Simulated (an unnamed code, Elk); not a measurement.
**Band table of BaS**

```yaml
crystal:
  lattice:
    - [0.00000, 3.19375, 3.19375]
    - [3.19375, 0.00000, 3.19375]
    - [3.19375, 3.19375, 0.00000]
  atoms:
    - { symbol: Ba, position: [0.00000, 0.00000, 0.00000] }
    - { symbol: S, position: [0.50000, 0.50000, 0.50000] }
```

Atoms are numbered in the order listed.

The cell is COD entry 9008600, as deposited and not checked against the literature; nothing was relaxed.

No spin–orbit coupling, which matters for the heavy atoms here.

These are results of DFT, PBE, all-electron APW+lo, Dirac cores, scalar-relativistic bands (Elk 11.2.3 with local patches), not measurements.

Settings: a Γ-centred 7×7×7 k mesh, Fermi–Dirac smearing of 0.0136 eV, R·Kmax = 8 on the mean sphere radius, lmax = 10, no spin polarisation; local orbitals for empty d or f shells were added to the species files; the unnamed code's LAPW agrees with Elk's plain run of this crystal within 0.15 eV in the gap (where the two part, Elk's levels and gaps are left out).

Path points, in fractions of the reciprocal vectors: Γ (0.000, 0.000, 0.000), X (0.500, 0.000, 0.500), U (0.625, 0.250, 0.625), K (0.375, 0.375, 0.750), L (0.500, 0.500, 0.500), W (0.500, 0.250, 0.750). Levels in eV from the valence-band top; bands 7 to 26, counted from the lowest band of the run. The gap is 2.21 eV, indirect from Γ to X (0.5, 0, 0.5).

```
# k(1/Å) point b7 b8 b9 b10 b11 b12 b13 b14 b15 b16 b17 b18 b19 b20 b21 b22 b23 b24 b25 b26
0.000 Γ -10.99 -10.99 -10.99 -10.29 0.00 0.00 0.00 3.70 3.97 3.97 3.97 4.89 4.89 7.47 9.96 9.96 9.96 10.11 10.11 10.11
0.047 - -11.01 -10.99 -10.99 -10.27 -0.04 0.00 0.00 3.73 3.95 3.99 3.99 4.89 4.93 7.49 9.96 9.96 9.96 10.11 10.11 10.11
0.094 - -11.07 -11.00 -11.00 -10.20 -0.14 -0.01 -0.01 3.80 3.90 4.05 4.05 4.91 5.05 7.56 9.95 9.95 9.95 10.09 10.11 10.11
0.141 - -11.14 -11.00 -11.00 -10.12 -0.29 -0.03 -0.03 3.82 3.91 4.15 4.15 4.93 5.25 7.67 9.93 9.94 9.94 10.07 10.10 10.10
0.187 - -11.23 -11.01 -11.01 -10.03 -0.46 -0.04 -0.04 3.72 4.02 4.28 4.28 4.97 5.53 7.81 9.91 9.93 9.93 10.03 10.09 10.09
0.234 - -11.31 -11.02 -11.02 -9.94 -0.64 -0.06 -0.06 3.60 4.13 4.44 4.44 5.01 5.89 7.98 9.89 9.90 9.90 9.99 10.08 10.08
0.281 - -11.38 -11.03 -11.03 -9.85 -0.81 -0.08 -0.08 3.47 4.24 4.63 4.63 5.06 6.29 8.17 9.86 9.87 9.87 9.93 10.08 10.08
0.328 - -11.45 -11.04 -11.04 -9.78 -0.96 -0.10 -0.10 3.34 4.35 4.85 4.85 5.12 6.73 8.36 9.82 9.82 9.82 9.86 10.07 10.07
0.375 - -11.51 -11.05 -11.05 -9.73 -1.08 -0.11 -0.11 3.21 4.46 5.09 5.09 5.18 7.18 8.55 9.76 9.76 9.77 9.79 10.07 10.07
0.422 - -11.56 -11.07 -11.07 -9.69 -1.16 -0.13 -0.13 3.07 4.59 5.25 5.35 5.35 7.64 8.73 9.70 9.70 9.70 9.72 10.07 10.07
0.468 - -11.59 -11.08 -11.08 -9.68 -1.21 -0.14 -0.14 2.95 4.72 5.33 5.62 5.62 8.07 8.91 9.62 9.62 9.62 9.66 10.08 10.08
0.515 - -11.62 -11.10 -11.10 -9.68 -1.22 -0.14 -0.14 2.83 4.85 5.41 5.90 5.90 8.44 9.07 9.53 9.53 9.56 9.60 10.08 10.08
0.562 - -11.63 -11.11 -11.11 -9.71 -1.20 -0.14 -0.14 2.72 5.00 5.49 6.19 6.19 8.68 9.21 9.44 9.44 9.54 9.60 10.08 10.08
0.609 - -11.63 -11.13 -11.13 -9.75 -1.14 -0.14 -0.14 2.61 5.15 5.58 6.47 6.47 8.72 9.34 9.36 9.36 9.47 9.77 10.08 10.08
0.656 - -11.63 -11.14 -11.14 -9.81 -1.05 -0.14 -0.14 2.52 5.31 5.66 6.74 6.74 8.63 9.28 9.28 9.40 9.44 9.81 10.04 10.09
0.703 - -11.61 -11.15 -11.15 -9.88 -0.94 -0.13 -0.13 2.44 5.47 5.75 6.98 6.98 8.47 9.23 9.23 9.33 9.36 9.53 10.09 10.09
0.749 - -11.58 -11.16 -11.16 -9.96 -0.83 -0.13 -0.13 2.37 5.63 5.82 7.19 7.19 8.29 8.96 9.20 9.20 9.27 9.60 10.09 10.09
0.796 - -11.56 -11.17 -11.17 -10.03 -0.71 -0.12 -0.12 2.32 5.78 5.89 7.36 7.36 8.11 8.63 9.19 9.19 9.21 9.66 10.09 10.09
0.843 - -11.53 -11.18 -11.18 -10.10 -0.60 -0.11 -0.11 2.27 5.91 5.95 7.48 7.48 7.94 8.35 9.16 9.21 9.21 9.70 10.10 10.10
0.890 - -11.50 -11.18 -11.18 -10.15 -0.52 -0.11 -0.11 2.24 5.99 6.02 7.56 7.56 7.81 8.13 9.12 9.24 9.24 9.73 10.10 10.10
0.937 - -11.49 -11.18 -11.18 -10.19 -0.46 -0.10 -0.10 2.22 6.02 6.10 7.60 7.60 7.75 7.99 9.10 9.26 9.26 9.75 10.10 10.10
0.984 X -11.48 -11.19 -11.19 -10.20 -0.44 -0.10 -0.10 2.21 6.03 6.12 7.61 7.61 7.73 7.93 9.09 9.27 9.27 9.76 10.10 10.10
1.027 - -11.48 -11.20 -11.18 -10.19 -0.44 -0.12 -0.11 2.24 6.05 6.15 7.50 7.60 7.72 8.04 9.09 9.28 9.28 9.76 10.10 10.10
1.071 - -11.47 -11.23 -11.18 -10.15 -0.45 -0.18 -0.14 2.30 6.12 6.21 7.29 7.55 7.69 8.23 9.11 9.28 9.30 9.75 10.08 10.10
1.114 - -11.47 -11.29 -11.18 -10.09 -0.45 -0.26 -0.19 2.40 6.23 6.30 7.06 7.47 7.66 8.41 9.13 9.29 9.33 9.75 10.06 10.10
1.158 - -11.46 -11.35 -11.17 -10.02 -0.45 -0.36 -0.24 2.53 6.37 6.42 6.83 7.36 7.62 8.58 9.16 9.31 9.37 9.75 10.03 10.09
1.201 - -11.45 -11.42 -11.16 -9.94 -0.49 -0.45 -0.31 2.70 6.55 6.56 6.60 7.23 7.61 8.74 9.19 9.33 9.41 9.75 9.98 10.08
1.244 - -11.50 -11.43 -11.15 -9.85 -0.62 -0.46 -0.39 2.89 6.37 6.65 6.77 7.08 7.63 8.87 9.23 9.35 9.47 9.75 9.93 10.07
1.288 - -11.57 -11.42 -11.14 -9.77 -0.75 -0.47 -0.46 3.11 6.15 6.69 6.92 7.01 7.72 8.99 9.27 9.38 9.53 9.75 9.85 10.06
1.331 U -11.63 -11.40 -11.13 -9.69 -0.88 -0.55 -0.46 3.35 5.93 6.67 6.75 7.28 7.88 9.08 9.31 9.41 9.59 9.76 9.76 10.03
1.378 - -11.65 -11.39 -11.13 -9.66 -0.93 -0.57 -0.46 3.44 5.80 6.65 6.76 7.32 8.01 9.08 9.32 9.41 9.65 9.73 9.76 10.02
1.424 - -11.67 -11.37 -11.14 -9.63 -0.99 -0.57 -0.47 3.57 5.58 6.62 6.85 7.29 8.24 9.01 9.33 9.42 9.70 9.74 9.77 10.00
1.470 - -11.69 -11.36 -11.15 -9.60 -1.04 -0.57 -0.48 3.72 5.33 6.60 6.97 7.26 8.51 8.92 9.34 9.43 9.66 9.76 9.86 9.97
1.517 - -11.70 -11.33 -11.17 -9.58 -1.09 -0.57 -0.49 3.89 5.06 6.58 7.06 7.24 8.79 8.83 9.35 9.44 9.64 9.76 9.88 10.02
1.563 - -11.71 -11.31 -11.19 -9.56 -1.13 -0.56 -0.50 4.09 4.80 6.57 7.09 7.28 8.75 9.04 9.36 9.45 9.61 9.76 9.82 10.14
1.609 - -11.72 -11.30 -11.21 -9.55 -1.14 -0.55 -0.50 4.31 4.55 6.56 7.09 7.32 8.70 9.20 9.37 9.46 9.60 9.75 9.76 10.23
1.656 - -11.72 -11.30 -11.21 -9.55 -1.14 -0.55 -0.50 4.31 4.55 6.56 7.09 7.32 8.70 9.20 9.37 9.46 9.60 9.75 9.76 10.23
1.702 - -11.71 -11.31 -11.19 -9.56 -1.13 -0.56 -0.50 4.09 4.80 6.57 7.09 7.28 8.75 9.04 9.36 9.45 9.61 9.76 9.82 10.14
1.748 - -11.70 -11.33 -11.17 -9.58 -1.09 -0.57 -0.49 3.89 5.06 6.58 7.06 7.24 8.79 8.83 9.35 9.44 9.64 9.76 9.88 10.02
1.795 - -11.69 -11.36 -11.15 -9.60 -1.04 -0.57 -0.48 3.72 5.33 6.60 6.97 7.26 8.51 8.92 9.34 9.43 9.66 9.76 9.86 9.97
1.841 - -11.67 -11.37 -11.14 -9.63 -0.99 -0.57 -0.47 3.57 5.58 6.62 6.85 7.29 8.24 9.01 9.33 9.42 9.70 9.74 9.77 10.00
1.887 - -11.65 -11.39 -11.13 -9.66 -0.93 -0.57 -0.46 3.44 5.80 6.65 6.76 7.32 8.01 9.08 9.32 9.41 9.65 9.73 9.76 10.02
1.934 K -11.63 -11.40 -11.13 -9.69 -0.88 -0.55 -0.46 3.35 5.93 6.67 6.75 7.28 7.88 9.08 9.31 9.41 9.59 9.76 9.76 10.03
1.981 - -11.70 -11.38 -11.12 -9.60 -1.02 -0.64 -0.46 3.64 5.70 6.56 6.60 7.58 8.10 9.17 9.35 9.44 9.62 9.69 9.77 10.00
2.029 - -11.76 -11.35 -11.10 -9.53 -1.15 -0.72 -0.46 3.94 5.48 6.37 6.49 7.90 8.31 9.23 9.40 9.48 9.51 9.78 9.79 9.94
2.076 - -11.81 -11.33 -11.09 -9.46 -1.26 -0.79 -0.46 4.26 5.27 6.17 6.37 8.22 8.44 9.29 9.40 9.44 9.53 9.80 9.86 9.89
2.124 - -11.85 -11.30 -11.07 -9.40 -1.35 -0.84 -0.45 4.59 5.07 5.97 6.25 8.40 8.53 9.33 9.38 9.49 9.57 9.74 9.81 10.00
2.171 - -11.88 -11.28 -11.06 -9.36 -1.42 -0.89 -0.44 4.88 4.91 5.78 6.13 8.21 8.81 9.36 9.42 9.53 9.58 9.62 9.81 9.98
2.218 - -11.90 -11.25 -11.05 -9.33 -1.47 -0.92 -0.42 4.71 5.20 5.59 6.06 7.91 9.01 9.38 9.41 9.43 9.58 9.67 9.82 9.82
2.266 - -11.90 -11.22 -11.04 -9.31 -1.50 -0.93 -0.40 4.55 5.37 5.41 6.07 7.59 8.93 9.33 9.38 9.42 9.62 9.72 9.74 9.82
2.313 - -11.90 -11.20 -11.03 -9.31 -1.50 -0.93 -0.38 4.41 5.23 5.38 6.19 7.27 8.65 9.14 9.35 9.54 9.66 9.75 9.78 9.84
2.361 - -11.88 -11.17 -11.02 -9.33 -1.47 -0.91 -0.35 4.29 5.07 5.30 6.28 7.00 8.31 8.96 9.30 9.65 9.70 9.79 9.84 9.85
2.408 - -11.85 -11.15 -11.01 -9.36 -1.42 -0.88 -0.32 4.18 4.91 5.19 6.18 6.85 7.95 8.87 9.21 9.72 9.74 9.82 9.88 9.89
2.455 - -11.80 -11.12 -11.00 -9.41 -1.34 -0.83 -0.29 4.09 4.77 5.07 5.94 6.73 7.58 8.90 9.09 9.77 9.78 9.86 9.91 9.93
2.503 - -11.75 -11.10 -11.00 -9.46 -1.24 -0.76 -0.25 4.02 4.63 4.95 5.65 6.55 7.22 8.95 9.03 9.80 9.83 9.89 9.94 9.97
2.550 - -11.69 -11.08 -11.00 -9.54 -1.12 -0.68 -0.21 3.96 4.51 4.82 5.37 6.30 6.85 8.78 9.20 9.83 9.86 9.92 9.97 10.00
2.598 - -11.61 -11.06 -10.99 -9.62 -0.99 -0.60 -0.17 3.92 4.40 4.68 5.11 6.03 6.51 8.60 9.39 9.86 9.89 9.95 10.00 10.02
2.645 - -11.53 -11.05 -10.99 -9.71 -0.83 -0.50 -0.14 3.90 4.30 4.54 4.88 5.76 6.18 8.40 9.56 9.88 9.91 9.97 10.03 10.04
2.693 - -11.44 -11.03 -10.99 -9.81 -0.67 -0.40 -0.10 3.90 4.21 4.39 4.66 5.51 5.87 8.20 9.70 9.90 9.93 10.00 10.05 10.06
2.740 - -11.35 -11.02 -10.99 -9.91 -0.51 -0.30 -0.07 3.90 4.14 4.23 4.47 5.30 5.59 8.01 9.80 9.92 9.94 10.02 10.07 10.07
2.787 - -11.25 -11.01 -10.99 -10.01 -0.36 -0.20 -0.05 3.92 4.08 4.08 4.30 5.14 5.35 7.83 9.87 9.93 9.95 10.05 10.09 10.09
2.835 - -11.16 -11.00 -10.99 -10.11 -0.21 -0.12 -0.03 3.93 3.94 4.03 4.16 5.02 5.16 7.68 9.92 9.94 9.95 10.07 10.10 10.10
2.882 - -11.08 -11.00 -10.99 -10.20 -0.10 -0.06 -0.01 3.81 3.95 4.00 4.05 4.95 5.01 7.56 9.94 9.95 9.96 10.09 10.11 10.11
2.930 - -11.02 -10.99 -10.99 -10.27 -0.03 -0.01 0.00 3.73 3.97 3.98 3.99 4.90 4.92 7.49 9.95 9.96 9.96 10.11 10.11 10.11
2.977 Γ -10.99 -10.99 -10.99 -10.29 0.00 0.00 0.00 3.70 3.97 3.97 3.97 4.89 4.89 7.47 9.96 9.96 9.96 10.11 10.11 10.11
3.022 - -11.01 -10.99 -10.99 -10.27 -0.02 -0.01 -0.01 3.72 3.97 3.98 3.98 4.91 4.91 7.49 9.96 9.96 9.96 10.11 10.11 10.11
3.067 - -11.07 -10.99 -10.99 -10.21 -0.08 -0.04 -0.04 3.80 3.97 4.01 4.01 4.97 4.97 7.55 9.95 9.95 9.96 10.10 10.11 10.11
3.112 - -11.15 -11.00 -11.00 -10.13 -0.17 -0.08 -0.08 3.90 4.01 4.06 4.06 5.06 5.06 7.66 9.93 9.93 9.96 10.07 10.10 10.10
3.157 - -11.24 -11.00 -11.00 -10.03 -0.29 -0.14 -0.14 3.94 4.13 4.13 4.14 5.20 5.20 7.80 9.91 9.91 9.96 10.04 10.09 10.09
3.201 - -11.33 -11.00 -11.00 -9.93 -0.42 -0.21 -0.21 3.95 4.22 4.22 4.34 5.36 5.36 7.96 9.87 9.87 9.97 9.99 10.09 10.09
3.246 - -11.43 -11.00 -11.00 -9.83 -0.57 -0.29 -0.29 3.96 4.32 4.32 4.57 5.55 5.55 8.14 9.82 9.82 9.94 9.97 10.08 10.08
3.291 - -11.53 -11.00 -11.00 -9.73 -0.72 -0.37 -0.37 3.99 4.44 4.44 4.82 5.77 5.77 8.33 9.75 9.75 9.87 9.97 10.07 10.07
3.336 - -11.62 -11.01 -11.01 -9.63 -0.87 -0.45 -0.45 4.04 4.58 4.58 5.09 6.00 6.00 8.52 9.67 9.67 9.79 9.97 10.06 10.06
3.381 - -11.70 -11.01 -11.01 -9.54 -1.02 -0.54 -0.54 4.10 4.73 4.73 5.35 6.26 6.26 8.69 9.57 9.57 9.70 9.98 10.05 10.05
3.426 - -11.78 -11.01 -11.01 -9.45 -1.16 -0.62 -0.62 4.17 4.90 4.90 5.60 6.52 6.52 8.84 9.45 9.45 9.63 9.98 10.04 10.04
3.470 - -11.86 -11.02 -11.02 -9.37 -1.30 -0.69 -0.69 4.27 5.08 5.08 5.83 6.80 6.80 8.96 9.31 9.31 9.57 9.98 10.01 10.01
3.515 - -11.93 -11.02 -11.02 -9.29 -1.42 -0.76 -0.76 4.38 5.27 5.27 6.02 7.08 7.08 9.04 9.16 9.16 9.56 9.98 9.99 9.99
3.560 - -11.99 -11.02 -11.02 -9.23 -1.53 -0.83 -0.83 4.52 5.47 5.47 6.15 7.36 7.36 8.99 8.99 9.11 9.59 9.94 9.94 9.99
3.605 - -12.04 -11.03 -11.03 -9.17 -1.63 -0.88 -0.88 4.67 5.68 5.68 6.21 7.63 7.63 8.82 8.82 9.19 9.64 9.89 9.89 9.99
3.650 - -12.08 -11.03 -11.03 -9.12 -1.71 -0.93 -0.93 4.84 5.88 5.88 6.19 7.86 7.86 8.69 8.69 9.32 9.69 9.81 9.81 10.00
3.695 - -12.11 -11.03 -11.03 -9.08 -1.77 -0.96 -0.96 5.01 6.08 6.08 6.10 7.99 7.99 8.65 8.65 9.48 9.71 9.71 9.74 10.00
3.739 - -12.14 -11.03 -11.03 -9.06 -1.82 -0.99 -0.99 5.21 5.97 6.25 6.25 7.97 7.97 8.76 8.76 9.59 9.59 9.64 9.80 10.00
3.784 - -12.15 -11.03 -11.03 -9.04 -1.84 -1.01 -1.01 5.40 5.80 6.37 6.37 7.90 7.90 8.94 8.94 9.44 9.44 9.73 9.90 10.00
3.829 L -12.16 -11.03 -11.03 -9.03 -1.85 -1.01 -1.01 5.56 5.64 6.42 6.42 7.87 7.87 9.05 9.05 9.35 9.35 9.74 9.95 10.00
3.875 - -12.15 -11.03 -11.03 -9.04 -1.84 -1.01 -1.00 5.52 5.63 6.42 6.46 7.89 7.89 8.98 9.01 9.37 9.38 9.75 9.98 10.00
3.922 - -12.14 -11.05 -11.04 -9.06 -1.81 -1.00 -0.99 5.42 5.58 6.41 6.55 7.94 7.95 8.83 8.91 9.42 9.43 9.75 9.99 10.05
3.968 - -12.12 -11.06 -11.04 -9.09 -1.76 -0.98 -0.95 5.29 5.50 6.41 6.67 8.04 8.04 8.67 8.79 9.46 9.48 9.76 9.98 10.14
4.015 - -12.09 -11.08 -11.05 -9.13 -1.70 -0.95 -0.91 5.15 5.38 6.44 6.78 8.10 8.17 8.51 8.70 9.49 9.52 9.76 9.96 10.24
4.061 - -12.06 -11.11 -11.06 -9.19 -1.62 -0.92 -0.86 5.01 5.25 6.49 6.88 8.08 8.30 8.39 8.68 9.51 9.55 9.77 9.94 10.33
4.107 - -12.02 -11.14 -11.07 -9.24 -1.54 -0.87 -0.80 4.87 5.11 6.56 6.93 7.98 8.27 8.51 8.74 9.53 9.58 9.77 9.90 10.41
4.154 - -11.97 -11.17 -11.09 -9.31 -1.45 -0.82 -0.74 4.75 4.96 6.65 6.93 7.83 8.25 8.70 8.84 9.55 9.60 9.77 9.86 10.48
4.200 - -11.92 -11.20 -11.11 -9.37 -1.36 -0.76 -0.68 4.64 4.82 6.77 6.88 7.67 8.30 8.89 8.94 9.56 9.61 9.77 9.81 10.41
4.246 - -11.86 -11.23 -11.14 -9.43 -1.28 -0.70 -0.62 4.55 4.70 6.79 6.89 7.51 8.39 9.05 9.08 9.58 9.59 9.76 9.77 10.35
4.293 - -11.80 -11.26 -11.17 -9.49 -1.22 -0.63 -0.57 4.47 4.58 6.69 7.02 7.38 8.52 9.14 9.26 9.51 9.59 9.74 9.77 10.30
4.339 - -11.73 -11.29 -11.20 -9.54 -1.16 -0.57 -0.52 4.41 4.48 6.58 7.09 7.32 8.66 9.21 9.40 9.42 9.60 9.74 9.76 10.25
4.385 - -11.67 -11.31 -11.24 -9.58 -1.11 -0.51 -0.48 4.36 4.41 6.50 7.05 7.39 8.79 9.23 9.31 9.55 9.61 9.75 9.75 10.22
4.432 - -11.61 -11.32 -11.28 -9.62 -1.08 -0.46 -0.45 4.33 4.35 6.43 6.99 7.51 8.89 9.12 9.33 9.61 9.65 9.75 9.75 10.20
4.478 - -11.57 -11.33 -11.32 -9.64 -1.06 -0.43 -0.43 4.31 4.32 6.38 6.94 7.60 8.96 9.02 9.36 9.62 9.70 9.75 9.76 10.18
4.525 W -11.55 -11.34 -11.34 -9.64 -1.06 -0.42 -0.42 4.30 4.30 6.37 6.92 7.64 8.99 8.99 9.36 9.62 9.70 9.76 9.76 10.18
4.569 - -11.54 -11.36 -11.32 -9.65 -1.04 -0.44 -0.40 4.00 4.62 6.36 6.94 7.64 8.94 9.03 9.20 9.68 9.69 9.71 9.83 10.10
4.614 - -11.53 -11.38 -11.29 -9.68 -0.99 -0.45 -0.38 3.71 4.95 6.33 6.97 7.64 8.89 8.89 9.07 9.60 9.71 9.78 9.89 9.97
4.659 - -11.50 -11.40 -11.27 -9.73 -0.91 -0.45 -0.35 3.43 5.29 6.29 7.01 7.63 8.52 8.84 9.11 9.51 9.72 9.79 9.91 9.93
4.703 - -11.46 -11.41 -11.26 -9.79 -0.81 -0.45 -0.31 3.18 5.63 6.25 7.03 7.63 8.15 8.78 9.14 9.42 9.70 9.72 9.95 9.98
4.748 - -11.43 -11.42 -11.24 -9.86 -0.68 -0.45 -0.28 2.94 5.96 6.21 7.01 7.63 7.85 8.71 9.18 9.33 9.61 9.73 9.99 10.01
4.793 - -11.45 -11.37 -11.22 -9.93 -0.55 -0.45 -0.24 2.73 6.17 6.30 6.88 7.62 7.69 8.62 9.20 9.25 9.52 9.74 10.03 10.04
4.838 - -11.46 -11.32 -11.21 -10.01 -0.45 -0.41 -0.20 2.56 6.14 6.62 6.66 7.62 7.65 8.51 9.19 9.23 9.44 9.74 10.05 10.06
4.882 - -11.47 -11.27 -11.20 -10.08 -0.45 -0.29 -0.16 2.41 6.11 6.43 6.93 7.62 7.66 8.37 9.14 9.25 9.37 9.75 10.07 10.08
4.927 - -11.47 -11.23 -11.19 -10.15 -0.45 -0.19 -0.13 2.30 6.08 6.25 7.22 7.62 7.69 8.21 9.11 9.26 9.32 9.75 10.09 10.09
4.972 - -11.48 -11.20 -11.19 -10.19 -0.44 -0.13 -0.11 2.24 6.05 6.15 7.47 7.61 7.72 8.04 9.09 9.27 9.28 9.75 10.10 10.10
5.016 X -11.48 -11.19 -11.19 -10.20 -0.44 -0.10 -0.10 2.21 6.03 6.12 7.61 7.61 7.73 7.93 9.09 9.27 9.27 9.76 10.10 10.10
```

Wall time of the runs with 2 atoms in the input: unnamed code, 15 s on one thread of Arm Neoverse V1. The hosts were shared, and the unnamed code was a development build.
